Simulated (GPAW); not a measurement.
ZrRh in GPAW: convergence with k mesh

Input of the first run (k mesh 2 × 2 × 2); the others differ in this setting and in those tied to it:

Contents of run.py:

```python
import json
import numpy as np
from ase.dft.bandgap import bandgap
from ase.io import read, write
from ase.units import GPa
from gpaw import GPAW, PW

atoms = read('ZrRh.cif')

calc = GPAW(mode=PW(450),
            xc='mBEEF',
            kpts={'size': (2, 2, 2), 'gamma': True},
            occupations={'name': 'fermi-dirac', 'width': 0.05},
            nbands=26,
            convergence={'density': 1e-05, 'energy': 1e-05},
            maxiter=150,
            txt='gpaw.txt')
atoms.calc = calc
energy = atoms.get_potential_energy()
forces = atoms.get_forces()
stress = atoms.get_stress()
calc.write('gs.gpw')
write('result.traj', atoms)
print(f'Energy: {energy:.6f} eV')
print('Forces (eV/A):')
print(forces.round(4))
print('Stress (GPa):', (stress / GPa).round(3))
print('Fermi level:', round(calc.get_fermi_level(), 4), 'eV')
print(f'Gap: {bandgap(calc)[0]:.4f} eV, direct: {bandgap(calc, direct=True)[0]:.4f} eV')

size = (4, 4, 4)
dense = calc.fixed_density(kpts={'size': size, 'gamma': True}, update_fermi_level=True,
                           convergence={'bands': 'CBM+2.0', 'eigenstates': 1e-7}, txt='dense.txt')
ef = dense.get_fermi_level()
index = np.round(dense.get_bz_k_points() * size).astype(int) % size
recip = 2 * np.pi * atoms.cell.reciprocal()
sheets = []
for s, e_kn in enumerate(dense.eigenvalues()):
    for n in range(e_kn.shape[1] - 2):
        if e_kn[:, n].min() < ef < e_kn[:, n].max():
            e = np.empty(size)
            e[tuple(index.T)] = e_kn[dense.get_bz_to_ibz_map(), n] - ef
            de = np.array([(np.roll(e, -1, c) - np.roll(e, 1, c)) * size[c] / 2 for c in range(3)])
            v = np.linalg.norm(np.einsum('vc,cxyz->vxyz', np.linalg.inv(recip), de), axis=0)
            w = np.exp(-(e / 0.1)**2) / (0.1 * np.pi**0.5)
            sheets.append({'spin': s, 'band': n, 'filled': (e < 0).mean(), 'dos': w.mean(), 'bottom': e.min(), 'top': e.max(),
                           'velocity': (w * v).sum() / w.sum() * 1.519267e5, 'slice': e[:, :, 0].round(3).tolist()})
            print(f'spin {s} band {n}: filled share {sheets[-1]["filled"]:.3f}, from {e.min():.3f} to {e.max():.3f} eV,',
                  f'{w.mean():.3f} states/eV, mean velocity {sheets[-1]["velocity"]:.3e} m/s')
print('Fermi level on the dense mesh:', round(ef, 4), 'eV,', len(sheets), 'sheets')
json.dump({'ef': ef, 'sheets': sheets}, open('fermi.json', 'w'))
```

ZrRh.cif

```cif
data_ZrRh
_cell_length_a 3.28272273
_cell_length_b 3.28272273
_cell_length_c 3.28272273
_cell_angle_alpha 90.00000000
_cell_angle_beta 90.00000000
_cell_angle_gamma 90.00000000
_space_group_name_H-M_alt 'Pm-3m'
_space_group_name_Hall '-P 4 2 3'
_space_group_IT_number 221
loop_
_space_group_symop_operation_xyz
'x,y,z'
'-x,-y,-z'
'-y,x,z'
'y,-x,-z'
'-x,-y,z'
'x,y,-z'
'y,-x,z'
'-y,x,-z'
'x,-y,-z'
'-x,y,z'
'-y,-x,-z'
'y,x,z'
'-x,y,-z'
'x,-y,z'
'y,x,-z'
'-y,-x,z'
'z,x,y'
'-z,-x,-y'
'z,-y,x'
'-z,y,-x'
'z,-x,-y'
'-z,x,y'
'z,y,-x'
'-z,-y,x'
'-z,x,-y'
'z,-x,y'
'-z,-y,-x'
'z,y,x'
'-z,-x,y'
'z,x,-y'
'-z,y,x'
'z,-y,-x'
'y,z,x'
'-y,-z,-x'
'x,z,-y'
'-x,-z,y'
'-y,z,-x'
'y,-z,x'
'-x,z,y'
'x,-z,-y'
'-y,-z,x'
'y,z,-x'
'-x,-z,-y'
'x,z,y'
'y,-z,-x'
'-y,z,x'
'x,-z,y'
'-x,z,-y'
loop_
_atom_site_label
_atom_site_type_symbol
_atom_site_symmetry_multiplicity
_atom_site_Wyckoff_symbol
_atom_site_fract_x
_atom_site_fract_y
_atom_site_fract_z
_atom_site_occupancy
Rh1 Rh 1 a 0.0000000000 0.0000000000 0.0000000000 1
Zr1 Zr 1 b 0.5000000000 0.5000000000 0.5000000000 1
```

Potentials or basis: GPAW PAW data sets (gpaw-data 1.2.1), pw.

Launch:

```bash
$ OMP_NUM_THREADS=1 python run.py
```

The cell comes from a database or a generator and needn't be the stable form of this composition.

Hardware: 1 thread of Arm Neoverse V1 (shared host).

Problem. The values tried are 2 × 2 × 2, 3 × 3 × 3, 4 × 4 × 4, 5 × 5 × 5, 6 × 6 × 6, 7 × 7 × 7, 9 × 9 × 9, loosest first. From which on does the pressure stay within 0.1 GPa of the tightest run that finished?

Solution. From 7 × 7 × 7 on.

```csv
k mesh,"energy less the tightest run, at zero smearing (meV/atom)",pressure (GPa),SCF cycles,CPU time (s),peak memory (GiB)
2 × 2 × 2,408.23,-6.69,14,21,0.34
3 × 3 × 3,-52.85,-5.29,13,29,0.34
4 × 4 × 4,-18.02,-1.81,13,40,0.34
5 × 5 × 5,22.80,-3.09,14,55,0.35
6 × 6 × 6,-16.49,-2.30,13,89,0.36
7 × 7 × 7,13.18,-2.77,13,110,0.38
9 × 9 × 9,0.00,-2.85,12,170,0.4
```

Not settled before the last step: the energy (to 1 meV/atom). Meshes of other sizes hit other points, so gaps and Fermi surfaces needn't settle smoothly. The tightest run that finished is the yardstick and may itself not be fully converged.

Caveat, for the tightest run too: the cutoff is short for stress and forces, so pressures can be off by a GPa or more; the PAW data sets were made with another functional, which shifts forces and pressure a little.
